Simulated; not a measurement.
# Zr7N4O8: the cost of one run

Computed with an electronic-structure code (DFT, PBE, plane-wave PAW, default files, scalar-relativistic, as far as a step names no other, unless a step's input says otherwise).

1 further run of the same task is left out (it didn't finish).

## 1. The system as given

Symmetry: P1, No. 1, triclinic system. The conventional cell has a = 6.274 Å, b = 6.296 Å, c = 6.369 Å, α = 99.72°, β = 99.26°, γ = 99.24°. Zr (site symmetry 1) is surrounded by 4 O at 2.09 to 2.23 Å and 1 N at 2.11 Å. Zr (site symmetry 1) is surrounded by 3 N at 2.10 to 2.15 Å and 3 O at 2.18 to 2.23 Å. Around Zr (site symmetry 1) lie 2 N at 2.12 to 2.13 Å and 4 O at 2.15 to 2.32 Å. Zr (site symmetry 1) is surrounded by 2 N at 2.10 to 2.15 Å and 3 O at 2.13 to 2.24 Å. Zr (site symmetry 1) is surrounded by 3 N at 2.13 to 2.38 Å and 4 O at 2.16 to 2.34 Å. Zr (site symmetry 1) has 5 O at 2.10 to 2.25 Å and 2 N at 2.28 to 2.38 Å as nearest neighbours. Zr (site symmetry 1) is surrounded by 3 N at 2.13 to 2.34 Å and 4 O at 2.17 to 2.37 Å. N (site symmetry 1) is surrounded by 4 Zr at 2.10 to 2.28 Å. Only part of the 19 independent sites is listed.

Structure file:

```
CELL_PARAMETERS angstrom
6.27444 0.00000 0.00000
-1.01074 6.21478 0.00000
-1.02500 -1.25564 6.15913
ATOMIC_POSITIONS crystal
Zr 0.40029 0.70007 0.87038
Zr 0.99545 0.00911 0.01323
Zr 0.13407 0.59982 0.31783
Zr 0.31148 0.12711 0.59230
Zr 0.70473 0.86716 0.38294
Zr 0.85747 0.38188 0.70337
Zr 0.61560 0.29167 0.14352
N 0.58029 0.17800 0.43510
N 0.67090 0.93085 0.06289
N 0.07397 0.92297 0.32467
N 0.93802 0.33806 0.07070
O 0.81752 0.56858 0.43218
O 0.57450 0.43913 0.82417
O 0.17215 0.41141 0.57330
O 0.90961 0.05802 0.68188
O 0.42473 0.58087 0.18225
O 0.42658 0.80758 0.58022
O 0.32294 0.09662 0.92312
O 0.06959 0.69082 0.88604
```

## 2. Gradients at the starting positions

File input.yaml:

```yaml
crystal:
  lattice:
    - [6.274436, 0.0, 0.0]
    - [-1.010738, 6.214777, 0.0]
    - [-1.024998, -1.255637, 6.15913]
  atoms:
    - { symbol: Zr, position: [0.400291, 0.700069, 0.870381] }
    - { symbol: Zr, position: [0.995451, 0.009113, 0.01323] }
    - { symbol: Zr, position: [0.134066, 0.599816, 0.317834] }
    - { symbol: Zr, position: [0.311475, 0.127111, 0.592303] }
    - { symbol: Zr, position: [0.704725, 0.867165, 0.38294] }
    - { symbol: Zr, position: [0.857474, 0.381876, 0.703365] }
    - { symbol: Zr, position: [0.615602, 0.291671, 0.143524] }
    - { symbol: "N", position: [0.580287, 0.177998, 0.435101] }
    - { symbol: "N", position: [0.670905, 0.93085, 0.062888] }
    - { symbol: "N", position: [0.073965, 0.922974, 0.324669] }
    - { symbol: "N", position: [0.938019, 0.33806, 0.070698] }
    - { symbol: O, position: [0.817516, 0.568578, 0.432185] }
    - { symbol: O, position: [0.574498, 0.439132, 0.824174] }
    - { symbol: O, position: [0.172147, 0.411412, 0.573297] }
    - { symbol: O, position: [0.90961, 0.058022, 0.681876] }
    - { symbol: O, position: [0.424726, 0.580867, 0.182247] }
    - { symbol: O, position: [0.426577, 0.807584, 0.580224] }
    - { symbol: O, position: [0.32294, 0.096615, 0.923122] }
    - { symbol: O, position: [0.069593, 0.69082, 0.886043] }
kpoints:
  mp_grid: { grid: [4, 4, 4] }
scf:
  occupations: { method: fermi_dirac, width: 0.02 }
hamiltonian:
  xc: pbe
  pseudopotentials: { kind: paw }
output:
  forces: true
  stress: true
  populations: true
  efg:
    quadrupole_moments_barn: { Zr: -0.176, "N": 0.02044, O: -0.02558 }
    contact_densities: true
  write_density: true
  write_potential: true
  elf: true
  volumetric_format: npy
```

The run is started by

```sh
dft run input.yaml --threads 1 --pin off --max-ram 2560MiB --backend cpu --events-out ev --progress --plain --runs-dir out
```

What time and memory should one allow on 1 thread of Intel Xeon Platinum 8375C at 2.90GHz (Ice Lake), shared host?

About 97 s, with a peak of 0.9 GiB.
